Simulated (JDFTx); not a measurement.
SiRu:

```
Ru Si
1.0
     2.91612    0.00000    0.00000
     0.00000    2.91612    0.00000
     0.00000    0.00000    2.91612
Ru Si
1 1
Direct
  0.00000 0.00000 0.00000
  0.50000 0.50000 0.50000
```

The cell comes from a database or a generator and needn't be the stable form of this composition.

| Item | Value |
| --- | --- |
| Program | JDFTx 1.7.0 (patched build) |
| Task | single point |
| Functional | PBEsol |
| Potentials or basis | PseudoDojo-SR-PBEsol-0.4.1-standard with smoothed tails |
| Cutoff | 1143 eV |
| Density cutoff | 9143 eV |
| k mesh | 9 × 9 × 9 |
| Occupations | fermi-dirac, width 0.05 eV |
| Spin | no spin polarisation |

On this cell: pressure -1.3 GPa; largest force zero by symmetry; band gap on the k mesh none (metal or under the smearing width).

The same run follows on a disturbed copy (atoms moved at random, drawn with an rms of 0.05 Å):

```
Ru Si
1.0
     2.91612    0.00000    0.00000
     0.00000    2.91612    0.00000
     0.00000    0.00000    2.91612
Ru Si
1 1
Direct
  0.99324 0.98727 0.99249
  0.49619 0.51272 0.50974
```

Task: What does the disturbed cell give?

Result: The energy (extrapolated to zero smearing) moves by +10.1 meV/atom; pressure -0.5 GPa; largest force 0.448 eV/Å; band gap on the k mesh none (metal or under the smearing width).

Forces in eV/Å, atoms in the order of the input:
```
Ru   0.043  0.368  0.251
Si  -0.043 -0.368 -0.251
```

Stress tensor (GPa, compression positive):
```
-0.47  0.17  0.11
 0.17 -0.63  0.98
 0.11  0.98 -0.54
```

Run times: of two timed runs behind this (PBEsol single point; inputs of 2 atoms), the shorter took 58 s of wall time and the longer 9.6 min, on one thread of Arm Neoverse V1. Launch command: `jdftx -c 1 -i SiRu.in -o SiRu.out`. The hosts were shared, so the times are rough.
